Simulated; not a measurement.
Gd on a Si site in SiC, calculated

Level of theory: PBE, collinear spin, scalar-relativistic; plane waves to 420 eV (PAW set soft_2), k-mesh 2×2×2 shifted by half a step.

The relaxed host crystal (Kohn–Sham gap 1.37 eV over the whole zone):

```
CELL_PARAMETERS angstrom
0.00000 2.18986 2.18986
2.18986 0.00000 2.18986
2.18986 2.18986 0.00000
ATOMIC_POSITIONS crystal
Si 0.25000 0.25000 0.25000
C 0.00000 0.00000 0.00000
```

Supercell of 32 atoms, rows of the matrix [[1,1,-3],[1,1,1],[1,-3,1]] times the cell vectors; Gd on a Si site at (0.250, 0.250, 0.250) in fractions of the cell above. Atoms are relaxed at the host's cell; charged cells sit in a uniform background.

The defect was relaxed in the charges 0, -1. Distances from the Gd atom (Å), by shell of the perfect crystal:

| shell | perfect crystal | state A | state B |
| --- | --- | --- | --- |
| 4 C | 1.90 | 2.21 | 2.23 |

| state | moment of the cell (μB) | moment on Gd (μB) | 4f electrons on Gd | gap of the cell on the mesh (eV) | carriers |
| --- | --- | --- | --- | --- | --- |
| A | 7.00 | 6.72 | 7.1 | 1.75 | none in the bands |
| B | 8.00 | 6.78 | 7.1 | 0.00 | in a band of the host or near its edge |

On this mesh the host's own supercell has a gap of 2.69 eV.

Task: Which state has which charge?

Result: A has charge -1; B has charge 0.

The moment on Gd matches Gd3+ (4f7) at charge -1. At charge 0 the moment on Gd stays as at -1, so the hole isn't in its 4f shell. At charge 0 a carrier lies in a band of the host or at its edge (levels aligned by the semicore states), so it isn't shown to be bound to the defect (semilocal functionals spread carriers too far and can miss a bound one), and no level is taken from that state.

No formation energy is given, since the neutral cell holds a carrier in a band.

Relaxed cell at charge -1:

```
SiC Gd_Si charge -1
1.0
    -4.3797   -4.3797    4.3797
     4.3797    4.3797    4.3797
    -4.3797    4.3797   -4.3797
Gd Si C
1 15 16
Direct
  0.0000 0.2500 0.0000
  0.2500 0.2500 0.7430
  0.0000 0.5000 0.7430
  0.5000 0.2500 0.5000
  0.2570 0.5070 0.5069
  0.0000 0.7500 0.5000
  0.7430 0.2500 0.2500
  0.5069 0.5070 0.2570
  0.2570 0.7569 0.2570
  0.0000 0.9930 0.2500
  0.7430 0.5000 0.0000
  0.5000 0.7500 0.0000
  0.2500 0.9930 0.0000
  0.7500 0.7431 0.7500
  0.4931 0.0000 0.7500
  0.7500 0.0000 0.4931
  0.2919 0.5419 0.2919
  0.4959 0.5028 0.0000
  0.2528 0.7459 0.0000
  0.7472 0.4930 0.7472
  0.5041 0.7541 0.7570
  0.2430 0.9972 0.7472
  0.0000 0.5028 0.4959
  0.7570 0.7541 0.5041
  0.5041 0.0070 0.5041
  0.2528 0.2500 0.4959
  0.0000 0.7459 0.2528
  0.7472 0.9972 0.2430
  0.4959 0.2500 0.2528
  0.0000 0.9581 0.0000
  0.7081 0.2500 0.0000
  0.0000 0.2500 0.7081
```

Caveats: Gd without a U keeps its half-filled shell, but its 4f levels lie too near the Fermi level; open f or d shells may hold a state above the lowest; semilocal functionals make gaps too small, which shifts levels too; small supercell, so energies and levels can be off by tenths of an eV; the atoms kept the symmetry of the start, so a distorted state could lie lower.

Cost: 6 of the runs behind this took 1.1 to 25 s of wall time each (median 2.6 s), on 8 threads of Arm Neoverse V1. Among them: PBE cell relaxation (2 atoms), 1.7 s; PBE single point (32 atoms), 1.9 s; PBE phonon run, 3.4 s; PBE relaxation (2 runs, 32 atoms), 20 to 25 s each. Launch command: `dft run input.yaml --threads 8 --pin off --max-ram 16384MiB --backend cpu --events-out ev --progress --plain --runs-dir out`. The times give a sense of scale, and aren't a controlled comparison. The machines were shared, and the program was a development build.
